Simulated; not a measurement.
# Does relaxation matter for the field gradients of AlP with La replacing Al?

Start: a supercell of AlP (zinc blende type, F-43m) built from a computed structure from the Materials Project (it need not be an observed phase), with all atoms left at the host's positions.

Space group F-43m (No. 216); a = 16.4189 Å.

```csv
site,Wyckoff,site symmetry,x,y,z
La,4a,-43m,0.0000,0.0000,0.0000
Al2,48h,..m,0.1667,0.0000,0.1667
Al5,16e,.3m,0.3333,0.8333,0.1667
Al9,16e,.3m,0.6667,0.6667,0.3333
Al15,24f,2.mm,0.5000,0.6667,0.5000
P28,16e,.3m,0.0833,0.9167,0.0833
P29,24g,2.mm,0.2500,0.9167,0.2500
P33,48h,..m,0.5833,0.7500,0.4167
P41,16e,.3m,0.4167,0.5833,0.4167
P54,4c,-43m,0.7500,0.2500,0.7500
```

One atom of each set is listed; the run and its k-mesh use a cell of 54 atoms with edges of 11.61, 11.61, 11.61 Å.

Method: Kohn–Sham DFT, PBE, plane waves and PAW, scalar-relativistic, 420 eV cutoff, Γ-centred 2×2×2 k-points, Fermi–Dirac smearing 0.01 eV.

The largest force at the start is 5.7 eV/Å. Relaxing the ions at fixed cell moves them by 0.350 Å at most (atom 28, P) and 0.099 Å rms.

```csv
site,moved (Å),first shell before,first shell after,V_zz before (10²¹ V/m²),η before
La,0.000,4 P at 2.37 Å,4 P at 2.72 Å,0.00,–
Al2,0.057,4 P at 2.37 Å,4 P at 2.32–2.37 Å,0.35,0.78
Al5,0.004,4 P at 2.37 Å,4 P at 2.37 Å,0.036,0.00
Al9,0.001,4 P at 2.37 Å,4 P at 2.37 Å,-0.022,0.00
Al15,0.000,4 P at 2.37 Å,4 P at 2.37 Å,-0.022,0.87
P28,0.350,"1 La at 2.37 Å, 3 Al at 2.37 Å","3 Al at 2.32 Å, 1 La at 2.72 Å",-5.73,0.00
P29,0.003,4 Al at 2.37 Å,4 Al at 2.33–2.37 Å,0.11,0.39
P33,0.001,4 Al at 2.37 Å,4 Al at 2.37 Å,0.15,0.46
P41,0.002,4 Al at 2.37 Å,4 Al at 2.37 Å,-0.11,0.00
```

Question: What are V_zz and η after the relaxation?

Answer: 

| site | V_zz after | η after | change of V_zz |
| --- | --- | --- | --- |
| La | 0.00 | – | 0.00 |
| Al2 | -0.71 | 0.36 | – |
| Al5 | -0.010 | 0.00 | -0.05 |
| Al9 | -0.009 | 0.00 | +0.01 |
| Al15 | 0.022 | 0.99 | – |
| P28 | -5.73 | 0.00 | 0.00 |
| P29 | -1.44 | 0.04 | -1.55 |
| P33 | 0.098 | 0.30 | -0.05 |
| P41 | -0.096 | 0.00 | +0.02 |

The largest change of V_zz along a kept axis is on P29, from 0.11 to -1.44. Where |V_zz| stays above 0.1 and the axes keep their order, η moves most on P29, from 0.39 to 0.04. V_zz changes sign on P29 (same axis). On Al2, Al15 the largest principal value lies along another axis in the second run, so the two V_zz can't be compared directly. Other sites without a gradient aren't listed.

The defect repeats with the cell of 54 atoms, so it feels its images: sites between two images don't show the values beside a lone defect, and zeros or small values of η there can come from the images' arrangement. Without spin–orbit coupling (the program notes it for La) the gradients can shift by some per cent, and by up to a factor of two, as the program warns.
Before: The neighbours have not yet relaxed around the defect (largest force 5.7 eV/Å), so the values at and beside it are those of a strained start, not of the defect in a real crystal.
After: The relaxation keeps the site symmetry -43m of the start, so the impurity can't leave its site; a start off the site could end lower.

Of two timed runs behind this (inputs of 54 atoms), the shorter took 72 s of wall time and the longer 3.5 min, on one thread of Arm Neoverse V1. Launch command: `dft run input.yaml --threads 1 --pin off --max-ram 3072MiB --backend cpu --events-out ev --progress --plain --runs-dir out`. The machines were shared, so the times are rough. The program was a development build.
